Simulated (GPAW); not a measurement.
The system is InAs.

```
In As
1.0
     0.00000    3.01800    3.01800
     3.01800    0.00000    3.01800
     3.01800    3.01800    0.00000
In As
1 1
Direct
  0.00000 0.00000 0.00000
  0.75000 0.75000 0.75000
```

```yaml
Program: GPAW 26.7.0
Task: relaxation of cell and atoms
Functional: PBEsol
Potentials_or_basis: PAW data sets generated in the run's folder for this functional
Cutoff: 600 eV
Basis: pw
k_mesh: 8 × 8 × 8
Occupations: fermi-dirac, width 0.05 eV
Spin: no spin polarisation
```

At the start: pressure 1.3 GPa; volume 27.49 Å³/atom.

Question: How do energy, volume and symmetry change on relaxing?

Answer: Over 3 steps the energy falls by 2.6 meV/atom and the volume is 28.08 Å³/atom (+2.2 %); space group F-43m (No. 216, to 0.05 Å).

Step by step:
```tsv
step	energy change (eV)	largest force (eV/Å)	pressure (GPa)	volume (Å³)
1	0.0000	0.0000	1.31	54.98
2	-0.0020	0.0000	1.01	55.24
3	-0.0051	0.0000	0.03	56.17
```

Final structure:
```cif
data_structure
_symmetry_space_group_name_H-M 'P 1'
_symmetry_Int_Tables_number 1
_cell_length_a 4.2987
_cell_length_b 4.2987
_cell_length_c 4.2987
_cell_angle_alpha 60.000
_cell_angle_beta 60.000
_cell_angle_gamma 60.000
_cell_volume 56.17
loop_
_atom_site_label
_atom_site_type_symbol
_atom_site_fract_x
_atom_site_fract_y
_atom_site_fract_z
_atom_site_occupancy
In1 In 0.00000 0.00000 0.00000 1
As1 As 0.75000 0.75000 0.75000 1
```

Caveat: the real-space grid changes only in steps as the cell moves.

The PBEsol cell relaxation behind this (2 atoms in its input) needed 46 s on one thread of Arm Neoverse V1. The host was shared with other jobs.
